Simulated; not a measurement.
## Te: equation of state with r2SCAN

Te:

```xyz
3
Lattice="3.8203 -2.1482 0.0000 3.8203 2.1482 0.0000 -0.0943 0.0000 5.9761" Properties=species:S:1:pos:R:3 pbc="T T T"
Te    0.0000    0.0000    0.0000
Te    2.3324    0.0000    2.0248
Te    5.2139    0.0000    3.9513
```

This isn't the form of Te at room conditions, which is trigonal, of chains.

* Program: an electronic-structure code
* Task: equation of state
* Functional: r2SCAN
* Potentials or basis: all-electron LAPW, scalar-relativistic
* Basis error allowed: 0.002 eV/atom
* k mesh: 7 × 7 × 5
* Occupations: fermi-dirac, width 0.05 eV
* Spin: no spin polarisation

```yaml
Equilibrium_volume: 32.75 Å³/atom
Bulk_modulus_at_fixed_shape_and_positions: 52 GPa
Pressure_derivative_of_the_bulk_modulus: 4.7
```

Energy against volume, from the lowest point:
| volume (Å³/atom) | energy (meV/atom) |
| --- | --- |
| 30.734 | 22.67 |
| 31.388 | 9.93 |
| 32.042 | 2.56 |
| 32.696 | 0.00 |
| 33.350 | 1.74 |
| 34.004 | 7.30 |
| 34.658 | 16.27 |

All runs of the series together: 2.1 min on 2 threads of Arm Neoverse V2 (shared host).

Caveat: the cell was scaled at fixed shape and fractional positions, which overstates the stiffness of a crystal with free parameters, most of all of layers and chains. Spin-orbit coupling is left out, which matters for the levels of Te.
